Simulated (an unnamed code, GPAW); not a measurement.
K2Sn2O3: GLLB-SC, run from Python

These are simulated results from GPAW 26.7.0, not measurements. The cell began as a measured structure and was relaxed with r2SCAN in plane waves (unnamed code). All runs are without spin polarisation.

It is trigonal, R-3m (No. 166); conventional cell a = 6.014 Å, c = 14.256 Å, 21.26 Å³ an atom. K is surrounded by 6 O at 2.94 Å; K is surrounded by 6 O at 3.01 Å; Sn is surrounded by 3 O at 2.04 Å; O is surrounded by 2 Sn at 2.04 Å and 4 K at 2.94–3.01 Å.

GLLB-SC is a model potential. Its fundamental gap is the Kohn-Sham gap plus a derivative discontinuity, which the script evaluates at the band edges among the listed k points. Its total energy isn't variational and serves nothing here.

The script, run.py:

```python
import json
from ase import Atoms
from gpaw import GPAW, PW, FermiDirac

atoms = Atoms(['K', 'K', 'Sn', 'Sn', 'O', 'O', 'O'],
              cell=[[3.0068606, 1.73601178, 4.75190272], [-3.0068606, 1.73601178, 4.75190272], [0.0, -3.47202356, 4.75190272]],
              scaled_positions=[[0.0, 0.0, 0.0], [0.5, 0.5, 0.5], [0.241678113, 0.241678113, 0.241678113], [0.758321887, 0.758321887, 0.758321887], [0.0, 0.0, 0.5], [0.5, 0.0, 0.0], [0.0, 0.5, 0.0]],
              pbc=True)
calc = GPAW(mode=PW(400), xc='GLLBSC', kpts={'size': (4, 4, 4), 'gamma': True},
            occupations=FermiDirac(0.02), maxiter=100, legacy_gpaw=True, txt='gpaw.txt')
atoms.calc = calc
res = {'energy': atoms.get_potential_energy(force_consistent=True)}
res['electrons'] = calc.get_number_of_electrons()
res['k'] = calc.get_ibz_k_points().tolist()
res['levels'] = [calc.get_eigenvalues(kpt=i).tolist() for i in range(len(res['k']))]
points = [[0.0, 0.0, 0.0], [0.5, 0.5, 0.5], [0.744356, 0.255644, 0.5], [0.5, -0.255644, 0.255644], [0.5, 0.0, 0.0], [0.377822, -0.377822, 0.0], [0.622178, 0.0, 0.377822], [0.5, 0.0, 0.5]]
bands = calc.fixed_density(kpts=points, symmetry='off', nbands=round(res['electrons']) // 2 + 6, convergence={'bands': -2}, txt='bands.txt')
res['points'] = [bands.get_eigenvalues(kpt=i).tolist() for i in range(len(points))]
homo, lumo = bands.get_homo_lumo()
potential = calc.hamiltonian.xc.response.calculate_discontinuity_potential(homo, lumo)
res['discontinuity'] = bands.hamiltonian.xc.response.calculate_discontinuity(potential)
json.dump(res, open('results.json', 'w'))
print('free energy (eV):', round(res['energy'], 5))
```

Command: `python run.py`.

The log gpaw.txt, trimmed of paths, versions and times, then the last line on the terminal. An iter line gives the energy in eV and the logarithms of the changes of orbitals (plane waves alone) and density (c: converged):

```
___ ___ ___ _ _ _
 |   |   |_  | | | |

 | | | | | . | | | |

 |__ |  _|___|_____|  26.7.0
 |___|_|

Input parameters:
  kpts: {gamma: True,
         size: (4, 4, 4)}
  maxiter: 100
  mode: {ecut: 400.0,
         name: pw}
  occupations: {fixmagmom: False,
                name: fermi-dirac,
                width: 0.02}
  xc: GLLBSC

System changes: positions, numbers, cell, pbc, initial_charges, initial_magmoms

Initialize ...

species:
  K:
    name:    Potassium
    Z:       19.0
    valence: 9
    core:    10
    charge:  0.0  # [|e|]
    compensation charges:
      type: gauss
      rc: 0.35  # [Å]
      lmax: 2
    cutoffs:
      filter: 1.91  # [Å]
      core: 1.27  # [Å]
    projectors
    | kind |    occ | energy [eV] | rcut [Å] |

    |------|--------|-------------|----------|

    |   3s |  2.000 |     -35.517 |    1.122 |

    |   4s |  1.000 |      -3.176 |    1.122 |

    |   3p |  6.000 |     -18.819 |    1.106 |

    |    p |        |       8.392 |    1.106 |

    |    d |        |       0.000 |    0.937 |

    Using partial waves for K as LCAO basis

  Sn:
    name:    Tin
    Z:       50.0
    valence: 14
    core:    36
    charge:  0.0  # [|e|]
    compensation charges:
      type: gauss
      rc: 0.38  # [Å]
      lmax: 2
    cutoffs:
      filter: 2.23  # [Å]
      core: 2.35  # [Å]
    projectors
    | kind |    occ | energy [eV] | rcut [Å] |

    |------|--------|-------------|----------|

    |   5s |  2.000 |     -11.581 |    1.201 |

    |   5p |  2.000 |      -5.035 |    1.270 |

    |   4d | 10.000 |     -27.256 |    1.185 |

    |    s |        |      15.630 |    1.201 |

    |    p |        |      22.176 |    1.270 |

    |    d |        |      -0.045 |    1.185 |

    Using partial waves for Sn as LCAO basis

  O:
    name:    Oxygen
    Z:       8.0
    valence: 6
    core:    2
    charge:  0.0  # [|e|]
    compensation charges:
      type: gauss
      rc: 0.21  # [Å]
      lmax: 2
    cutoffs:
      filter: 1.17  # [Å]
      core: 0.83  # [Å]
    projectors
    | kind |    occ | energy [eV] | rcut [Å] |

    |------|--------|-------------|----------|

    |   2s |  2.000 |     -28.986 |    0.688 |

    |   2p |  4.000 |     -13.358 |    0.598 |

    |    s |        |      -1.774 |    0.688 |

    |    p |        |      13.853 |    0.598 |

    |    d |        |       0.000 |    0.619 |

    Using partial waves for O as LCAO basis

Reference energy: -374692.038071  # eV

Spin-paired calculation

Convergence criteria:
 Maximum [total energy] change in last 3 cyles: 0.0005 eV / valence electron
 Maximum integral of absolute [dens]ity change: 0.0001 electrons / valence electron
 Maximum integral of absolute [eigenst]ate change: 4e-08 eV^2 / valence electron
 Maximum number of scf [iter]ations: 100
 (Square brackets indicate name in SCF output, whereas a 'c' in
 the SCF output indicates the quantity has converged.)

Symmetries present (total): 4

  ( 1  0  0)  ( 0  1  0)  ( 0 -1  0)  (-1  0  0)
  ( 0  1  0)  ( 1  0  0)  (-1  0  0)  ( 0 -1  0)
  ( 0  0  1)  ( 0  0  1)  ( 0  0 -1)  ( 0  0 -1)

64 k-points: 4 x 4 x 4 Monkhorst-Pack grid + [1/8,1/8,1/8]
24 k-points in the irreducible part of the Brillouin zone
       k-points in crystal coordinates                weights
   0:     0.00000000    0.00000000    0.00000000          1/64
   1:     0.00000000    0.00000000    0.25000000          2/64
   2:     0.00000000    0.00000000    0.50000000          1/64
   3:     0.25000000   -0.25000000    0.00000000          2/64
   4:     0.25000000   -0.25000000    0.25000000          4/64
   5:     0.25000000   -0.25000000    0.50000000          2/64
   6:     0.25000000    0.00000000   -0.25000000          4/64
   7:     0.25000000    0.00000000    0.00000000          4/64
   8:     0.25000000    0.00000000    0.25000000          4/64
   9:     0.25000000    0.00000000    0.50000000          4/64
          ...
  23:     0.50000000    0.50000000    0.50000000          1/64

Wave functions: Plane wave expansion
  Cutoff energy: 400.000 eV
  Number of coefficients (min, max): 2688, 2713
  Pulay-stress correction: 0.000000 eV/Ang^3 (de/decut=0.000000)
  Using FFTW library
  ScaLapack parameters: grid=1x1, blocksize=None
  Wavefunction extrapolation:
    Improved wavefunction reuse through dual PAW basis

Occupation numbers: Fermi-Dirac:
  width: 0.0200  # eV

Eigensolver
   Davidson(niter=2)

Densities:
  Coarse grid: 28*28*28 grid
  Fine grid: 56*56*56 grid
  Total Charge: 0.000000

Density mixing:
  Method: separate
  Backend: msr1
  Linear mixing parameter: 0.05
  old densities: 10
  Width of damping distribution: 1.1
  Damping of long wavelength oscillations: 20

Hamiltonian:
  XC and Coulomb potentials evaluated on a 56*56*56 grid
  Using the GLLBSC Exchange-Correlation functional
  External potential:
    NoExternalPotential

XC parameters: GLLBSC functional being used consists of
  -----------------------------------------------------------------------
  | Weight | Module     | Description                                   |

  -----------------------------------------------------------------------
  |  1.000 | SCREENING  | GGA_X_PBE_SOL with 2 nearest neighbor stencil |

  |  1.000 | RESPONSE   | eps=0.0500 eV                                 |

  |  1.000 | XC         | GGA_C_PBE_SOL with 2 nearest neighbor stencil |

  -----------------------------------------------------------------------

Total number of cores used: 1

Number of atoms: 7
Number of atomic orbitals: 40
Number of bands in calculation: 40
Number of valence electrons: 64
Bands to converge: occupied

... initialized

Initializing position-dependent things.

Density initialized from atomic densities
Creating initial wave functions:
  40 bands from LCAO basis set
Positions:
   0 K      0.000000    0.000000    0.000000    ( 0.0000,  0.0000,  0.0000)
   1 K      0.000000    0.000000    7.127854    ( 0.0000,  0.0000,  0.0000)
   2 Sn     0.000000    0.000000    3.445293    ( 0.0000,  0.0000,  0.0000)
   3 Sn    -0.000000   -0.000000   10.810416    ( 0.0000,  0.0000,  0.0000)
   4 O      0.000000   -1.736012    2.375951    ( 0.0000,  0.0000,  0.0000)
   5 O      1.503430    0.868006    2.375951    ( 0.0000,  0.0000,  0.0000)
   6 O     -1.503430    0.868006    2.375951    ( 0.0000,  0.0000,  0.0000)

Unit cell:
           periodic     x           y           z      points  spacing
  1. axis:    yes    3.006861    1.736012    4.751903    28     0.1747
  2. axis:    yes   -3.006861    1.736012    4.751903    28     0.1747
  3. axis:    yes    0.000000   -3.472024    4.751903    28     0.1747

  Lengths:   5.885196   5.885196   5.885196
  Angles:   61.450180  61.450180  61.450180

Effective grid spacing dv^(1/3) = 0.1893

iter:   1   -46.044597
iter:   2   -39.242820   -0.72  -1.06
iter:   3   -34.484805   -0.85  -1.10
iter:   4   -31.765363   -0.77  -1.36
iter:   5   -33.095147   -1.69  -1.61
iter:   6   -31.259088   -1.96  -1.64
iter:   7   -31.219749   -2.56  -2.55
iter:   8   -31.223394   -3.43  -2.52
iter:   9   -31.279892   -4.42  -2.91
iter:  10   -31.272833   -4.60  -3.25
iter:  11   -31.274480c  -5.64  -3.77
iter:  12   -31.274414c  -5.46  -3.74
iter:  13   -31.276457c  -6.60  -4.39c
iter:  14   -31.276500c  -7.10  -4.58c
iter:  15   -31.275813c  -7.37  -4.85c
iter:  16   -31.275850c  -8.37c -5.41c

Converged after 16 iterations.

Energy contributions relative to reference atoms: (reference = -374692.038071)

Kinetic:        +51.866916
Potential:      -35.021717
External:        +0.000000
XC:             -46.127011
Entropy (-ST):   -0.000000
Local:           -1.994039
SIC:             +0.000000
--------------------------
Free energy:    -31.275850
Extrapolated:   -31.275850

GLLBSC response reference energy: 3.83953 eV (from HOMO)

Showing only first 2 kpts
 Kpt  Band  Eigenvalues  Occupancy
  0    30      1.32663    2.00000
  0    31      3.83956    2.00000
  0    32      5.46665    0.00000
  0    33      5.46665    0.00000

  1    30      1.27984    2.00000
  1    31      2.94086    2.00000
  1    32      6.02060    0.00000
  1    33      6.61510    0.00000

Fermi level: 4.76101

Gap: 1.627 eV
Transition (v -> c):
  (s=0, k=0, n=31, [0.00, 0.00, 0.00]) -> (s=0, k=0, n=32, [0.00, 0.00, 0.00])
No difference between direct/indirect transitions

free energy (eV): -31.27585
```

The gap in the log is over the mesh alone; results.json adds the listed points. GLLB-SC gives a gap of 2.33 eV (1.627 eV Kohn-Sham over the listed points plus 0.700 eV discontinuity). On the same cell, plane-wave PBE (unnamed code, 6×6×6 k points and the special points) gives a gap of 1.09 eV and r2SCAN a gap of 1.35 eV; on shared hosts these took about 14 and 31 core-seconds on the 7-atom cell. Spin-orbit coupling, left out in all these runs, can cut or reorder the gap by tenths of an eV, up to about 1 eV with Pb or Bi.

Spin-orbit coupling is left out.
